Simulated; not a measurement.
## Mg on a Cd site in CdTe

Level of theory: PBEsol, no spin polarisation, scalar-relativistic; plane waves to 420 eV (PAW set soft_2), k-mesh 2×2×2 shifted by half a step.

The relaxed host crystal (Kohn–Sham gap 0.65 eV):

```yaml
crystal:
  lattice:
    - [0.00000, 3.24554, 3.24554]
    - [3.24554, 0.00000, 3.24554]
    - [3.24554, 3.24554, 0.00000]
  atoms:
    - { symbol: Cd, position: [0.00000, 0.00000, 0.00000] }
    - { symbol: Te, position: [0.25000, 0.25000, 0.25000] }
```

Supercell of 32 atoms, rows of the matrix [[1,-3,1],[-3,1,1],[1,1,-3]] times the cell vectors; Mg on a Cd site at (0.000, 0.000, 0.000) in fractions of the cell above. Atoms are relaxed at the host's cell.

**Question.** How does the lattice relax around the defect, and where do the electrons go?

**Answer.** Distances from the Mg atom (Å), by shell of the perfect crystal:

| shell | perfect crystal | relaxed, charge 0 |
| --- | --- | --- |
| 4 Te | 2.81 | 2.79 |

```csv
charge,gap of the cell on the mesh (eV),carriers
0,2.31,none in the bands
```

On this mesh the host's own supercell has a gap of 2.28 eV.

Formation energy of the neutral defect: -0.86 eV, taking atoms from and to the elements' standard states (no corrections for gases), so it belongs to those chemical potentials alone.

A negative value doesn't mean that the atoms enter by themselves: with the elements as reservoirs, compounds of them would form first.

Caveats: semilocal functionals make gaps too small, which shifts levels too; small supercell, so energies and levels can be off by tenths of an eV; the atoms kept the symmetry of the start, so a distorted state could lie lower.

Timing: 4 of the runs behind this (inputs of 2 to 32 atoms) took 1.8 to 66 s of wall time each, on 8 threads of Arm Neoverse V2. For example: PBEsol cell relaxation (2 atoms), 3.5 s; PBEsol single point (32 atoms), 17 s; PBEsol relaxation (32 atoms), 66 s. Launch command: `dft run input.yaml --threads 8 --pin off --max-ram 16384MiB --backend cpu --events-out ev --progress --plain --runs-dir out`. This isn't a like-for-like benchmark. The machines were shared, and the program was a development build.
